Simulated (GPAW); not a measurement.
I:

```
I
1.0
     3.63503   -2.39502    0.00000
     3.63503    2.39502    0.00000
     0.00000    0.00000    9.79344
I
4
Direct
  0.64930 0.35070 0.38440
  0.14930 0.85070 0.11560
  0.35070 0.64930 0.61560
  0.85070 0.14930 0.88440
```

| Quantity | Value |
| --- | --- |
| Program | GPAW 26.7.0 |
| Task | relaxation of cell and atoms |
| Functional | PBEsol |
| Dispersion | D3(BJ)+ATM |
| Potentials or basis | PAW data sets generated in the run's folder for this functional |
| Cutoff | 600 eV |
| Basis | pw |
| k mesh | 5 × 5 × 2 |
| Occupations | fermi-dirac, width 0.05 eV |
| Spin | no spin polarisation |

At the start: pressure -0.6 GPa; volume 42.63 Å³/atom.

Q: Where does the relaxation end?

A: Over 24 steps the energy falls by 85.6 meV/atom and the volume is 36.26 Å³/atom (-14.9 %); space group Cmce (No. 64, to 0.05 Å).

The path:
```csv
step,energy change (eV),largest force (eV/Å),pressure (GPa),volume (Å³)
1,0.0000,0.9022,-0.63,170.52
2,-0.0431,0.6786,-1.03,170.22
3,-0.1366,0.1046,-1.99,167.94
4,-0.1706,0.1112,-2.17,165.52
5,-0.2068,0.3277,-1.96,161.10
6,-0.2325,0.3984,-1.49,157.62
7,-0.2703,0.3346,-0.48,152.96
8,-0.2848,0.2156,0.09,151.44
9,-0.2886,0.2040,0.08,151.40
10,-0.3124,0.2007,0.00,149.83
11,-0.3262,0.1755,-0.03,147.50
12,-0.3331,0.0880,-0.02,145.58
13,-0.3348,0.0227,0.01,144.88
14,-0.3349,0.0203,0.02,144.83
15,-0.3354,0.0313,0.04,144.74
16,-0.3363,0.0572,0.06,144.63
17,-0.3383,0.0878,0.08,144.51
18,-0.3406,0.0887,0.07,144.49
19,-0.3420,0.0433,0.05,144.65
20,-0.3424,0.0095,0.04,144.83
21,-0.3424,0.0071,0.03,144.86
22,-0.3424,0.0056,0.02,144.88
23,-0.3425,0.0053,0.01,144.94
24,-0.3425,0.0070,-0.01,145.06
```

Final structure:
```
I
1.0
     3.52338   -2.13642    0.00000
     3.52338    2.13642    0.00000
     0.00000   -0.00001    9.63534
I
4
Direct
  0.67702 0.32298 0.37657
  0.17702 0.82298 0.12343
  0.32298 0.67702 0.62343
  0.82298 0.17702 0.87657
```

Caveat: the real-space grid changes only in steps as the cell moves.

Timing: a run of the GPAW calculation behind this (4 atoms in its input) took 7 min (wall time) on one thread of Intel Xeon 6975P-C (Granite Rapids). The host was shared with other jobs, which can slow a run.
